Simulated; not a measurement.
ZnNi, DFT, r2SCAN, all-electron LAPW, scalar-relativistic, run on 1 thread of Arm Neoverse V1 on a shared host.

The cell is the one relaxed in the Materials Project (mp-429), not relaxed further here; entries there can be hypothetical. The listed cell was then made from it by scaling, straining or moving an atom.

Command: `dft run input.yaml --threads 1 --pin off --max-ram 2048MiB --backend cpu --events-out ev --progress --plain --runs-dir out`

```yaml
crystal:
  lattice:
    - [2.7407891086, 0.0, 0.0]
    - [0.0, 2.7407891086, 0.0]
    - [0.0, 0.0, 3.234125823]
  atoms:
    - { symbol: Zn, position: [0.5, 0.5, 0.5] }
    - { symbol: Ni, position: [0.0, 0.0, 0.0] }
kpoints:
  mp_grid: { grid: [12, 12, 10] }
scf:
  occupations: { method: fermi_dirac, width: 0.03 }
hamiltonian:
  xc: r2scan
  pseudopotentials: { kind: all_electron, lapw: { basis_error: 0.001 } }
output:
  forces: true
  stress: true
  eigenvalues: true
```

**Question.** How large is the problem that the program sets up?

**Answer.** 168 irreducible k-points, 277 plane waves at Γ, 23 bands.

**Question.** About how long does it take?

**Answer.** 41 s of wall time for 10 SCF iterations. Times on shared machines scatter by tens of per cent.

**Question.** And the same cell and mesh by PAW with the default files, asked for forces, stress, eigenvalues, efg, write_density, write_potential, elf, on the same hardware?

**Answer.** 18 s.

**Question.** And the same cell and mesh by crystal-made all-electron datasets, asked for forces, stress, eigenvalues, efg, on the same hardware?

**Answer.** 37 s.
